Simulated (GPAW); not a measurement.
# PbS (Galena) (Fm-3m) in GPAW: notebook, part 2 of 2

GPAW 26.7.0. Earlier steps stand in the parts before.

### Step 3. Single point, PBE

Contents of run.py:

```python
from ase.dft.bandgap import bandgap
from ase.io import read, write
from ase.units import GPa
from gpaw import GPAW, PW

atoms = read('POSCAR')

calc = GPAW(mode=PW(600),
            xc='PBE',
            kpts={'size': (8, 8, 8), 'gamma': True},
            occupations={'name': 'methfessel-paxton', 'order': 0, 'width': 0.028000000000000004},
            nbands=19,
            convergence={'density': 1e-05, 'energy': 1e-05},
            maxiter=150,
            txt='gpaw.txt')
atoms.calc = calc
energy = atoms.get_potential_energy()
forces = atoms.get_forces()
stress = atoms.get_stress()
calc.write('gs.gpw')
write('result.traj', atoms)
print(f'Energy: {energy:.6f} eV')
print('Forces (eV/A):')
print(forces.round(4))
print('Stress (GPa):', (stress / GPa).round(3))
print('Fermi level:', round(calc.get_fermi_level(), 4), 'eV')
print(f'Gap: {bandgap(calc)[0]:.4f} eV, direct: {bandgap(calc, direct=True)[0]:.4f} eV')
```

Contents of POSCAR:

```
PbS
1.0
    0.0000000000      2.9657500000      2.9657500000
    2.9657500000      0.0000000000      2.9657500000
    2.9657500000      2.9657500000      0.0000000000
Pb S
1 1
Direct
    0.0000000000      0.0000000000      0.0000000000
    0.5000000000      0.5000000000      0.5000000000
```

Potentials or basis: GPAW PAW data sets (gpaw-data 1.2.1), pw.

On the command line:

```sh
$ OMP_NUM_THREADS=1 python run.py
```

gpaw.txt:

```text
__  _  _
 | _ |_)|_||  |
 |__||  | ||/\| - 26.7.0

Input parameters:
  mode=PW(ecut=600.0),
  convergence={'density': 1e-05, 'energy': 1e-05},
  kpts=MonkhorstPack(size=(8, 8, 8), gamma=True),
  maxiter=150,
  nbands=19,
  occupations=Occupations(name='methfessel-paxton', order=0, width=0.028000000000000004),
  xc=XC(name='PBE')

Diagonalizing LCAO Hamiltonian
Converting LCAO to pw mode

                S

       Pb

Atoms  # Å, Bohr magnetons
|   | symbol |        x |        y |        z |    initial magnetic moments |
|---|--------|----------|----------|----------|-----------------------------|
| 0 |     Pb | 0.000000 | 0.000000 | 0.000000 | ( 0.0000,  0.0000,  0.0000) |
| 1 |      S | 2.965750 | 2.965750 | 2.965750 | ( 0.0000,  0.0000,  0.0000) |

Unit cell  # Å
| periodic |        x |        y |        z |  lengths |    angles |
|----------|----------|----------|----------|----------|-----------|
|      yes | 0.000000 | 2.965750 | 2.965750 | 4.194204 | 60.000000 |
|      yes | 2.965750 | 0.000000 | 2.965750 | 4.194204 | 60.000000 |
|      yes | 2.965750 | 2.965750 | 0.000000 | 4.194204 | 60.000000 |

Number of symmetries: 48
Symmetry operations  # r_c * U_cc + t_c -> r_c
|    | kind |            matrix            |
|----|------|------------------------------|
|  0 |  σ   |  1, 0, 0,  1, 0,-1,  1,-1, 0 |
|  1 |  C2  |  1, 0, 0,  1,-1, 0,  1, 0,-1 |
|  2 |  E   |  1, 0, 0,  0, 1, 0,  0, 0, 1 |
|  3 |  σ   |  1, 0, 0,  0, 0, 1,  0, 1, 0 |
|  4 |  C4  |  1, 0,-1,  1, 0, 0,  1,-1, 0 |
|  5 |  S6  |  1, 0,-1,  1,-1, 0,  1, 0, 0 |
|  6 |  σ   |  1, 0,-1,  0, 1,-1,  0, 0,-1 |
|  7 |  C3  |  1, 0,-1,  0, 0,-1,  0, 1,-1 |
|  8 |  S6  |  1,-1, 0,  1, 0, 0,  1, 0,-1 |
|  9 |  C4  |  1,-1, 0,  1, 0,-1,  1, 0, 0 |
| 10 |  C3  |  1,-1, 0,  0,-1, 1,  0,-1, 0 |
| 11 |  σ   |  1,-1, 0,  0,-1, 0,  0,-1, 1 |
| 12 |  σ   |  0, 1, 0,  1, 0, 0,  0, 0, 1 |
| 13 |  C4  |  0, 1, 0,  0, 1,-1, -1, 1, 0 |
| 14 |  C3  |  0, 1, 0,  0, 0, 1,  1, 0, 0 |
| 15 |  S6  |  0, 1, 0, -1, 1, 0,  0, 1,-1 |
| 16 |  C2  |  0, 1,-1,  1, 0,-1,  0, 0,-1 |
| 17 |  σ   |  0, 1,-1,  0, 1, 0, -1, 1, 0 |
| 18 |  S4  |  0, 1,-1,  0, 0,-1,  1, 0,-1 |
| 19 |  C4  |  0, 1,-1, -1, 1, 0,  0, 1, 0 |
| 20 |  C3  |  0, 0, 1,  1, 0, 0,  0, 1, 0 |
| 21 |  σ   |  0, 0, 1,  0, 1, 0,  1, 0, 0 |
| 22 |  S6  |  0, 0, 1,  0,-1, 1, -1, 0, 1 |
| 23 |  C4  |  0, 0, 1, -1, 0, 1,  0,-1, 1 |
| 24 |  S4  |  0, 0,-1,  1, 0,-1,  0, 1,-1 |
| 25 |  C3  |  0, 0,-1,  0, 1,-1,  1, 0,-1 |
| 26 |  C2  |  0, 0,-1,  0,-1, 0, -1, 0, 0 |
| 27 |  S6  |  0, 0,-1, -1, 0, 0,  0,-1, 0 |
| 28 |  S4  |  0,-1, 1,  1,-1, 0,  0,-1, 0 |
| 29 |  C4  |  0,-1, 1,  0, 0, 1, -1, 0, 1 |
| 30 |  C2  |  0,-1, 1,  0,-1, 0,  1,-1, 0 |
| 31 |  σ   |  0,-1, 1, -1, 0, 1,  0, 0, 1 |
| 32 |  C3  |  0,-1, 0,  1,-1, 0,  0,-1, 1 |
| 33 |  S6  |  0,-1, 0,  0, 0,-1, -1, 0, 0 |
| 34 |  S4  |  0,-1, 0,  0,-1, 1,  1,-1, 0 |
| 35 |  C2  |  0,-1, 0, -1, 0, 0,  0, 0,-1 |
| 36 |  C2  | -1, 1, 0,  0, 1, 0,  0, 1,-1 |
| 37 |  S6  | -1, 1, 0,  0, 1,-1,  0, 1, 0 |
| 38 |  S4  | -1, 1, 0, -1, 0, 1, -1, 0, 0 |
| 39 |  C3  | -1, 1, 0, -1, 0, 0, -1, 0, 1 |
| 40 |  S6  | -1, 0, 1,  0, 0, 1,  0,-1, 1 |
| 41 |  C2  | -1, 0, 1,  0,-1, 1,  0, 0, 1 |
| 42 |  C3  | -1, 0, 1, -1, 1, 0, -1, 0, 0 |
| 43 |  S4  | -1, 0, 1, -1, 0, 0, -1, 1, 0 |
| 44 |  C2  | -1, 0, 0,  0, 0,-1,  0,-1, 0 |
| 45 |  i   | -1, 0, 0,  0,-1, 0,  0, 0,-1 |
| 46 |  σ   | -1, 0, 0, -1, 1, 0, -1, 0, 1 |
| 47 |  C2  | -1, 0, 0, -1, 0, 1, -1, 1, 0 |

BZ-sampling:
  Number of BZ points: 512
  Number of IBZ points: 29

  Monkhorst-Pack size: [8, 8, 8]
  Monkhorst-Pack shift: [0.0625, 0.0625, 0.0625]

K-points  # in reciprocal-cell coordinates
|     |                                coordinates |     weight |
|-----|--------------------------------------------|------------|
|   0 | (  0.00000000,   0.00000000,   0.00000000) | 0.00195312 |
|   1 | (  0.12500000,   0.12500000,   0.00000000) | 0.01171875 |
|   2 | (  0.12500000,   0.12500000,   0.12500000) | 0.01562500 |
|   3 | (  0.25000000,   0.12500000,   0.12500000) | 0.02343750 |
|   4 | (  0.25000000,   0.25000000,   0.00000000) | 0.01171875 |
|   5 | (  0.25000000,   0.25000000,   0.12500000) | 0.04687500 |
|   6 | (  0.25000000,   0.25000000,   0.25000000) | 0.01562500 |
|   7 | (  0.37500000,   0.25000000,  -0.37500000) | 0.04687500 |
|   8 | (  0.37500000,   0.25000000,   0.12500000) | 0.04687500 |
|   9 | (  0.37500000,   0.25000000,   0.25000000) | 0.04687500 |
| ... |                                            |            |
|  28 | (  0.50000000,   0.50000000,   0.50000000) | 0.00781250 |

Plane wave coefficients: 1807
Cutoff: 600.0 eV

Spin-components: 1 (collinear spins)
Bands:           19
Projectors:      11
Spin-degeneracy: 2
Datatype:        complex128

Parallelization:
  kpt:    1
  domain: 1
  band:   1

Density:
  Valence electrons: 20.0
  Components: 1
  Grid points: [24 24 24]
  Charge: 0.0  # |e|

Potential:
  Grid points: [24 24 24]

species:
  Pb:
    name:    Lead
    Z:       82.0
    valence: 14
    core:    68
    charge:  0.0  # [|e|]
    compensation charges:
      type: gauss
      rc: 0.38  # [Å]
      lmax: 2
    cutoffs:
      filter: 2.36  # [Å]
      core: 2.43  # [Å]
    projectors
    | kind |    occ | energy [eV] | rcut [Å] |
    |------|--------|-------------|----------|
    |   6s |  2.000 |     -11.969 |    1.259 |
    |   6p |  2.000 |      -3.506 |    1.275 |
    |   5d | 10.000 |     -21.211 |    1.217 |
    |    s |        |      15.243 |    1.259 |
    |    p |        |      23.705 |    1.275 |
    |    d |        |       6.001 |    1.217 |

    Using partial waves for Pb as LCAO basis

  S:
    name:    Sulfur
    Z:       16.0
    valence: 6
    core:    10
    charge:  0.0  # [|e|]
    compensation charges:
      type: gauss
      rc: 0.24  # [Å]
      lmax: 2
    cutoffs:
      filter: 1.77  # [Å]
      core: 1.66  # [Å]
    projectors
    | kind |    occ | energy [eV] | rcut [Å] |
    |------|--------|-------------|----------|
    |   3s |  2.000 |     -17.254 |    0.974 |
    |   3p |  4.000 |      -7.008 |    0.979 |
    |    s |        |       9.957 |    0.974 |
    |    p |        |      20.203 |    0.979 |
    |    d |        |       0.000 |    0.900 |

    Using partial waves for S as LCAO basis

Reference energy: -578132.083262  # eV

eigensolver:
  PPCG
  Converge bands: occupied
  niter=2

density mixing:
  MSR1-Mixer
  Pratt-step length: 0.05
  Maximum mixing coefficient: 0.75
  Old densities: 10
  SVD Regularization: 0.005
  Good broyden scale: 1.0
  Trust region scale: 1.0
  Backstep threshold: 4.0
  History deletion threshold: 6.0
  Fourier metric: weight=20.0, sigma=0.015

occupation numbers:
  Methfessel-Paxton:
    width: 0.0280  # eV
    order: 0

poisson solver:
  ecut: 4800.0  # eV

xc functional:
  name: PBE with 2 nearest neighbor stencil

convergence criteria:
- Maximum integral of absolute [dens]ity change: 1e-05 electrons / valence electron
- Maximum [total energy] change in last 3 cyles: 1e-05 eV / valence electron
- Maximum integral of absolute [eigenst]ate change: 4e-08 eV^2 / valence electron
maximum number of iterations: 150

SCF iterations
|iter     | |      energy | eigst |  dens |
|---------|-|-------------|-------|-------|
|iter:   1| |   -9.404911 | -0.15 |       |
|iter:   2| |   -9.296452 | -1.96 | -1.16 |
|iter:   3| |   -8.969097 | -1.65 | -1.21 |
|iter:   4| |   -8.971227 | -3.75 | -1.81 |
|iter:   5| |   -8.972315 | -4.21 | -2.16 |
|iter:   6| |   -8.972352 | -5.53 | -3.15 |
|iter:   7| |   -8.972357c| -6.56 | -3.63 |
|iter:   8| |   -8.972358c| -7.59c| -4.45 |
|iter:   9| |   -8.972358c| -7.62c| -5.18c|

Converged in 9 steps
Energy contributions relative to reference atoms: (reference = -578132.083262)

Energy contributions:
  Kinetic:          18.620280
  Coulomb:         -18.989505
  Zero:              0.045935
  External:          0.000000
  Xc:               -8.649068
  Entropy:          -0.000000
  Spinorbit:         0.000000
  ----------------------------
  Free energy:      -8.972358
  Extrapolated:     -8.972358

dipole moment: (-25.075060, -25.075060, -25.075060)  # |e|*Ang

Fermi level: 6.386
Eigenvalues  # (at kpt = [0.000, 0.000, 0.000])
| band index |      eig [eV] | occ [0-2] |
|------------|---------------|-----------|
|          0 |       -10.580 |     2.000 |
|        ... |               |           |
|          2 |       -10.580 |     2.000 |
|          3 |       -10.571 |     2.000 |
|          4 |       -10.571 |     2.000 |
|          5 |        -7.358 |     2.000 |
|          6 |         0.258 |     2.000 |
|          7 |         4.051 |     2.000 |
[... 9 lines left out ...]
|         17 |        15.284 |     0.000 |
|         18 |        15.294 |     0.000 |

Gap: 0.308 eV
Transition (v -> c):
  (s=0, k=28, n=9, [0.50, 0.50, 0.50]) -> (s=0, k=28, n=10, [0.50, 0.50, 0.50])
No difference between direct/indirect transitions

Forces  # eV/Ang
|       x |        y |        z |
|---------|----------|----------|
| 0.00000 | -0.00000 | -0.00000 |  # Pb   0
| 0.00000 | -0.00000 | -0.00000 |  # S    1

Stress tensor  # eV/Ang^3
|         x |         y |         z |
|-----------|-----------|-----------|
| -0.012453 |  0.000000 |  0.000000 |
|  0.000000 | -0.012453 |  0.000000 |
|  0.000000 |  0.000000 | -0.012453 |

# Writing to gs.gpw (mode='')
```

Hardware: 1 thread of Arm Neoverse N1, shared host.

Results:

- Free energy: -8.9724 eV
- Pressure: 2.0 GPa
- Band gap on the k mesh: 0.31 eV, direct

Caveat: spin-orbit coupling is left out, which as a rule narrows the gap of such compounds by several tenths of an eV. A k mesh can miss the band edges.

### Step 4. Relaxation of cell and atoms, PBE+D3(BJ)

Contents of run.py:

```python
from ase.calculators.mixing import SumCalculator
from ase.filters import FrechetCellFilter
from ase.io import read, write
from ase.optimize import FIRE
from dftd3.ase import DFTD3
from gpaw import GPAW, PW

atoms = read('PbS.xyz')

calc = GPAW(mode=PW(600),
            xc='PBE',
            kpts={'size': (8, 8, 8), 'gamma': True},
            occupations={'name': 'fermi-dirac', 'width': 0.05},
            nbands=19,
            convergence={'density': 1e-05, 'forces': 0.0001},
            maxiter=150,
            txt='gpaw.txt')
atoms.calc = SumCalculator([calc, DFTD3(method='pbe', damping='d3bj')])
opt = FIRE(FrechetCellFilter(atoms), trajectory='relax.traj', logfile='-')
done = opt.run(fmax=0.01, steps=40)
calc.write('gs.gpw')
write('result.traj', atoms)
print('Converged:', done)
print('Cell:', atoms.cell.cellpar().round(4))
print('Volume:', round(atoms.get_volume(), 4))
print(atoms.get_scaled_positions().round(5))
```

Contents of PbS.xyz:

```xyz
2
Lattice="0.0000000000 2.9657500000 2.9657500000 2.9657500000 0.0000000000 2.9657500000 2.9657500000 2.9657500000 0.0000000000" Properties=species:S:1:pos:R:3 pbc="T T T"
Pb     0.0000000000      0.0000000000      0.0000000000
S      2.9657500000      2.9657500000      2.9657500000
```

On the command line:

```sh
$ OMP_NUM_THREADS=1 python run.py
```

The run converged. Its results:

```
Free energy                            : -9.6663 eV
Relaxed volume                         : 26.03 Å³/atom
Relaxed cell                           : a = 4.191 Å, b = 4.191 Å, c = 4.191 Å, α = 60.00°, β = 60.00°, γ = 60.00°
Space group after relaxing (to 0.05 Å) : Fm-3m (No. 225)
Energy gained by relaxing              : 0.0 meV/atom
Ionic steps                            : 4
Pressure after relaxing                : 0.0 GPa
Band gap on the k mesh                 : 0.30 eV, direct
Dispersion energy per atom             : -0.348 eV
```

Final structure:
```cif
data_structure
_symmetry_space_group_name_H-M 'P 1'
_symmetry_Int_Tables_number 1
_cell_length_a 4.1912
_cell_length_b 4.1912
_cell_length_c 4.1912
_cell_angle_alpha 60.000
_cell_angle_beta 60.000
_cell_angle_gamma 60.000
_cell_volume 52.06
loop_
_atom_site_label
_atom_site_type_symbol
_atom_site_fract_x
_atom_site_fract_y
_atom_site_fract_z
_atom_site_occupancy
Pb1 Pb 0.00000 0.00000 0.00000 1
S1 S 0.50000 0.50000 0.50000 1
```

Levels at points of the mesh, in eV from the valence-band top:
```csv
k point,band 6,band 7,band 8,band 9,band 10,band 11,band 12,band 13,band 14,band 15
"(0.00, 0.00, 0.00)",-13.65,-6.01,-2.23,-2.23,-2.23,5.15,5.15,5.15,6.65,6.65
"(0.50, 0.50, 0.00)",-11.98,-7.16,-5.27,-3.51,-3.51,3.81,5.53,5.63,5.63,11.00
"(0.50, 0.50, 0.50)",-12.42,-8.84,-1.84,-1.84,0.00,0.30,1.89,1.89,8.63,10.01
```

Caveat: the real-space grid changes only in steps as the cell moves; spin-orbit coupling is left out, which as a rule narrows the gap of such compounds by several tenths of an eV. A k mesh can miss the band edges.

### Step 5. Overview

```csv
task,level,cell,smearing,optimizer,fmax,max steps,convergence,gap on the mesh (eV),pressure (GPa)
single point,PBE,as given,gaussian 0.027 eV,-,-,-,-,0.31,2.0
single point,PBE,as given,gaussian 0.028 eV,-,-,-,-,0.31,2.0
relaxation of cell and atoms,PBE+D3(BJ),relaxed,fermi-dirac 0.05 eV,FIRE,0.01 eV/Å,40,density=1e-05 forces=0.0001,0.30,0.0
```

Alike in all rows: potentials or basis GPAW PAW data sets (gpaw-data 1.2.1), pw; no spin polarisation; k mesh 8 × 8 × 8; cutoff (eV) 600.

Caveats: spin-orbit coupling is left out, which as a rule narrows the gap of such compounds by several tenths of an eV; the real-space grid changes only in steps as the cell moves (some runs).

Absolute energies hang on the potentials; compare differences alone.
